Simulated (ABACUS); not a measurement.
The system is CuI (Marshite).

```
I Cu
1.0
     0.00000    3.03150    3.03150
     3.03150    0.00000    3.03150
     3.03150    3.03150    0.00000
I Cu
1 1
Cartesian
  0.0000 0.0000 0.0000
  4.5473 4.5473 4.5473
```

Base run:

| Property | Result |
| --- | --- |
| Program | ABACUS 3.10.1 |
| Functional | HLE16 |
| Potentials or basis | PseudoDojo NC SR 0.5 PBE standard |
| Cutoff | 1252 eV |
| Density cutoff | 5007 eV |
| Basis | plane waves |
| k mesh | 6 × 6 × 6 |
| Occupations | fermi-dirac, width 0.05 eV |
| Spin | no spin polarisation |

Its results: band gap on the k mesh 3.24 eV, direct.

Q: The run is repeated on the same cell with these changes: functional from HLE16 to SOGGA; potentials or basis from PseudoDojo NC SR 0.5 PBE standard to PseudoDojo NC SR 0.4.1 PBE standard. What comes out?

A: Band gap on the k mesh 0.95 eV, direct.

Caveats: spin-orbit coupling is left out, which moves the levels of the heavy elements; the potentials were made for a functional far from this one (some runs).

Wall times with 2 atoms in the input: SOGGA band structure, 10 s on 4 MPI ranks of Intel Xeon Platinum 8488C (Sapphire Rapids); HLE16 band structure, 10 s on 4 MPI ranks of Intel Xeon 6975P-C (Granite Rapids). This isn't a like-for-like benchmark. The hosts were shared with other jobs, which can slow a run.
